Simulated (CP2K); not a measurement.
Here is a CP2K 2026.2 calculation.

hgf2_bands.inp

```
&GLOBAL
  PROJECT hgf2_bands
  RUN_TYPE ENERGY
  PRINT_LEVEL LOW
&END GLOBAL
&FORCE_EVAL
  METHOD QS
  &DFT
    BASIS_SET_FILE_NAME BASIS_MOLOPT_UZH
    POTENTIAL_FILE_NAME POTENTIAL_UZH
    &MGRID
      CUTOFF 1100
      REL_CUTOFF 60
      NGRIDS 5
    &END MGRID
    &QS
      METHOD GPW
      EPS_DEFAULT 1.0E-9
    &END QS
    &KPOINTS
      SCHEME MONKHORST-PACK 8 8 8
      GAMMA_CENTERED T
      SYMMETRY T
      SYMMETRY_BACKEND SPGLIB
    &END KPOINTS
    &SCF
      SCF_GUESS ATOMIC
      EPS_SCF 1.0E-6
      MAX_SCF 100
      ADDED_MOS 12
      CHOLESKY OFF
      EPS_EIGVAL 1.0E-7
      &DIAGONALIZATION ON
        ALGORITHM STANDARD
      &END DIAGONALIZATION
      &MIXING ON
        METHOD BROYDEN_MIXING
        ALPHA 0.4
        BETA 1.5
        NBUFFER 8
      &END MIXING
      &SMEAR ON
        METHOD FERMI_DIRAC
        ELECTRONIC_TEMPERATURE [K] 580.226
      &END SMEAR
    &END SCF
    &XC
      &XC_FUNCTIONAL
        &MGGA_X_TB09
        &END MGGA_X_TB09
        &LDA_C_PW
        &END LDA_C_PW
      &END XC_FUNCTIONAL
    &END XC
    &PRINT
      &KPOINTS ON
      &END KPOINTS
      &MULLIKEN ON
      &END MULLIKEN
      &MO ON
        ENERGIES T
        OCCUPATION_NUMBERS T
        &EACH
          QS_SCF 0
        &END EACH
        ADD_LAST NUMERIC
      &END MO
      &BAND_STRUCTURE
        FILE_NAME bands.bs
        ADDED_MOS 6
        &KPOINT_SET
          UNITS B_VECTOR
          NPOINTS 10
          SPECIAL_POINT GAMMA 0.00000000 0.00000000 0.00000000
          SPECIAL_POINT X 0.50000000 0.00000000 0.50000000
          SPECIAL_POINT W 0.50000000 0.25000000 0.75000000
          SPECIAL_POINT K 0.37500000 0.37500000 0.75000000
          SPECIAL_POINT GAMMA 0.00000000 0.00000000 0.00000000
          SPECIAL_POINT L 0.50000000 0.50000000 0.50000000
          SPECIAL_POINT U 0.62500000 0.25000000 0.62500000
          SPECIAL_POINT W 0.50000000 0.25000000 0.75000000
          SPECIAL_POINT L 0.50000000 0.50000000 0.50000000
          SPECIAL_POINT K 0.37500000 0.37500000 0.75000000
        &END KPOINT_SET
        &KPOINT_SET
          UNITS B_VECTOR
          NPOINTS 10
          SPECIAL_POINT U 0.62500000 0.25000000 0.62500000
          SPECIAL_POINT X 0.50000000 0.00000000 0.50000000
        &END KPOINT_SET
      &END BAND_STRUCTURE
    &END PRINT
  &END DFT
  &SUBSYS
    &CELL
      A 3.9173715678 0.0000000000 0.0000000000
      B 1.9586857839 3.3925432938 0.0000000000
      C 1.9586857839 1.1308477646 3.1985204913
      PERIODIC XYZ
    &END CELL
    &COORD
      Hg  0.0000000000 0.0000000000 0.0000000000
      F   5.8760573517 3.3925432938 2.3988903685
      F   1.9586857839 1.1308477646 0.7996301228
    &END COORD
    &KIND Hg
      BASIS_SET TZVP-MOLOPT-PBE-GTH-q12
      POTENTIAL GTH-PBE-q12
    &END KIND
    &KIND F
      BASIS_SET TZVP-MOLOPT-PBE-GTH-q7
      POTENTIAL GTH-PBE-q7
    &END KIND
    &PRINT
      &ATOMIC_COORDINATES ON
      &END ATOMIC_COORDINATES
      &CELL ON
      &END CELL
      &SYMMETRY ON
      &END SYMMETRY
    &END PRINT
  &END SUBSYS
  &PRINT
    &FORCES ON
    &END FORCES
  &END PRINT
&END FORCE_EVAL
```

Potentials or basis: POTENTIAL_UZH Hg GTH-PBE-q12, F GTH-PBE-q7; TZVP-MOLOPT-PBE-GTH basis.

Launch:

```sh
$ OMP_NUM_THREADS=1 cp2k.psmp -i hgf2_bands.inp -o hgf2_bands.out
```

What does it give for the Mulliken charges?

Hg +1.61; F -0.81 e.

Estimate the band gap on the k mesh.

none (metal or under the smearing width).

Levels at the corners of the path, in eV from the Fermi level:
```csv
point,band 10,band 11,band 12,band 13,band 14,band 15,band 16,band 17
Γ,-2.48,-0.37,-0.12,-0.12,-0.12,10.61,10.61,10.61
X,-2.24,-2.23,-0.79,-0.79,4.07,7.31,11.17,11.96
W,-1.96,-1.71,-1.71,-0.75,4.06,9.43,9.43,10.09
K,-2.15,-1.81,-1.28,-0.70,3.99,8.45,9.45,12.17
Γ,-2.48,-0.37,-0.12,-0.12,-0.12,10.61,10.61,10.61
L,-2.36,-2.18,-0.36,-0.36,3.37,7.10,12.22,12.22
U,-2.15,-1.81,-1.28,-0.70,3.99,8.45,9.45,12.17
W,-1.96,-1.71,-1.71,-0.75,4.06,9.43,9.43,10.09
L,-2.36,-2.18,-0.36,-0.36,3.37,7.10,12.22,12.22
K,-2.15,-1.81,-1.28,-0.70,3.99,8.45,9.45,12.17
U,-2.15,-1.81,-1.28,-0.70,3.99,8.45,9.45,12.17
X,-2.24,-2.23,-0.79,-0.79,4.07,7.31,11.17,11.96
```

Caveat: this is a model potential without an energy functional, so only levels have meaning; spin-orbit coupling is left out, which moves the levels of the heavy elements; the basis of atomic orbitals isn't converged, which shifts pressures, moduli and gaps.

Time and hardware: the TB-mBJ band structure behind this (3 atoms in its input) took 2.7 min (wall time) on one thread of Intel Xeon Platinum 8488C (Sapphire Rapids). The host was shared with other jobs.
